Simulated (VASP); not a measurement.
Input of a VASP 6.6.1 run:

The input INCAR:

```
SYSTEM = LiAg
PREC = Accurate
ENCUT = 520
EDIFF = 1E-7
ISMEAR = 0
SIGMA = 0.1
LREAL = .False.
LASPH = .True.
NELM = 100
ALGO = Normal
ISIF = 2
LWAVE = .False.
LCHARG = .False.
GGA = PS
NBANDS = 14
```

File KPOINTS:

```
regular mesh
0
Gamma
  14 14 14
  0 0 0
```

POSCAR

```
LiAg
1.0
    3.2762822400      0.0000000000      0.0000000000
    0.0000000000      3.2762822400      0.0000000000
    0.0000000000      0.0000000000      3.2762822400
Li Ag
1 1
Direct
    0.0000000000      0.0000000000      0.0000000000
    0.5000000000      0.5000000000      0.5000000000
```

Potentials or basis: VASP PAW PBE potentials, release 64 (Li_sv, Ag).

Launch:

```console
$ cat potpaw_PBE.64/Li_sv/POTCAR potpaw_PBE.64/Ag/POTCAR > POTCAR
$ mpirun -np 1 vasp_std > vasp.out
```

Question: What does it give for the band gap on the k mesh?

Answer: None (metal or under the smearing width).

Cost: the PBEsol single point behind this (2 atoms in its input) took 23 s of wall time on one MPI rank of AMD EPYC 9R14 (Zen 4). The host was shared with other jobs, which can slow a run.
